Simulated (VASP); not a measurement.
Wanted: the native input for a VASP 6.6.1 run.

- Task: single point
- Functional: PBE
- Potentials or basis: VASP PAW PBE potentials, release 64 (Ce, Sb)
- Cutoff: 520 eV
- k mesh: 7 × 7 × 7
- Occupations: fermi-dirac, width 0.05 eV
- Spin: collinear spin, typed start
- Starting moments: [1.0, 0.0] μB
- Dipole correction: no
- Further INCAR settings: ALGO = Fast; EDIFF = 1e-07; NBANDS = 20

The structure of CeSb lies in POSCAR:

```
CeSb
1.0
    0.0000000000      3.2206893592      3.2206893592
    3.2206893592      0.0000000000      3.2206893592
    3.2206893592      3.2206893592      0.0000000000
Ce Sb
1 1
Direct
    0.0000000000      0.0000000000      0.0000000000
    0.5000000000      0.5000000000      0.5000000000
```

The input as run:

INCAR

```
SYSTEM = CeSb
ALGO = Fast
EDIFF = 1E-7
ENCUT = 520
GGA = PE
ISIF = 2
ISMEAR = -1
ISPIN = 2
LASPH = .True.
LCHARG = .False.
LMAXMIX = 6
LORBIT = 11
LREAL = .False.
LWAVE = .False.
MAGMOM = 1 0
NBANDS = 20
NELM = 150
PREC = Accurate
SIGMA = 0.05
```

KPOINTS

```
k-points
0
Gamma
  7 7 7
  0 0 0
```

Potentials or basis: VASP PAW PBE potentials, release 64 (Ce, Sb).

The run is started by

```bash
$ cat potpaw_PBE.64/Ce/POTCAR potpaw_PBE.64/Sb/POTCAR > POTCAR
$ mpirun -np 1 vasp_std > vasp.out
```

It gave:

```
Pressure                                              : -1.6 GPa
Band gap on the k mesh                                : none (metal or under the smearing width)
Net moment                                            : 0.88 μB per cell
Site moments                                          : Ce +0.82; Sb -0.03 μB
Valence electrons inside the program's atomic spheres : Ce 9.54; Sb 2.54
```

Caveat: the magnetic or orbital state may not be the lowest; spin-orbit coupling is left out, which moves the levels of the heavy elements; without U or exact exchange the f levels are misplaced, which can close gaps and shift moments and volumes.

Wall time 3.3 min on 1 thread of Intel(R) Xeon(R) Platinum 8375C CPU @ 2.90GHz (Ice Lake) (shared host), peak memory 0.28 GiB.
